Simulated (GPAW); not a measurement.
# BiSb in GPAW: convergence with smearing width (eV)

BiSb:

```xyz
2
Lattice="2.2263 1.2854 3.9751 -2.2263 1.2854 3.9751 0.0000 -2.5707 3.9751" Properties=species:S:1:pos:R:3 pbc="T T T"
Bi    0.0000    0.0000    2.7663
Sb    0.0000    0.0000    9.1591
```

The cell comes from a database or a generator and needn't be the stable form of this composition.

* Program: GPAW 26.7.0
* Task: convergence study
* Functional: PBEsol
* Potentials or basis: PAW data sets generated in the run's folder for this functional
* Cutoff: 600 eV
* Basis: pw
* k mesh: 5 × 5 × 5
* Occupations: methfessel-paxton, width 0.5 eV
* Spin: no spin polarisation

These are the settings of the first run; the series varies smearing width (eV), with any setting tied to it.

Hardware: 1 thread of Arm Neoverse V2 (shared host).

Problem. The values tried are 0.5, 0.3, 0.2, 0.15, 0.1, 0.05, 0.025, 0.01, loosest first. From which on does the largest force stay within 0.005 eV/Å of the tightest run that finished?

Solution. From 0.2 on.

| smearing width (eV) | energy less the tightest run, at zero smearing (meV/atom) | largest force (eV/Å) | SCF cycles | CPU time (s) | peak memory (GiB) |
| --- | --- | --- | --- | --- | --- |
| 0.5 | -0.59 | 0.076 | 10 | 23 | 0.17 |
| 0.3 | 0.53 | 0.062 | 10 | 23 | 0.17 |
| 0.2 | 0.37 | 0.055 | 10 | 23 | 0.17 |
| 0.15 | 0.07 | 0.055 | 10 | 23 | 0.17 |
| 0.1 | 0.07 | 0.054 | 10 | 24 | 0.17 |
| 0.05 | 0.04 | 0.054 | 10 | 24 | 0.17 |
| 0.025 | 0.01 | 0.054 | 10 | 23 | 0.17 |
| 0.01 | 0.00 | 0.054 | 10 | 23 | 0.17 |

Against the tightest run, the energy stays within 1 meV/atom from 0.5 on. The tightest run that finished is the yardstick and may itself not be fully converged.

Caveat, for the tightest run too: the k mesh is coarse; this smearing can pin the Fermi level at a band edge.
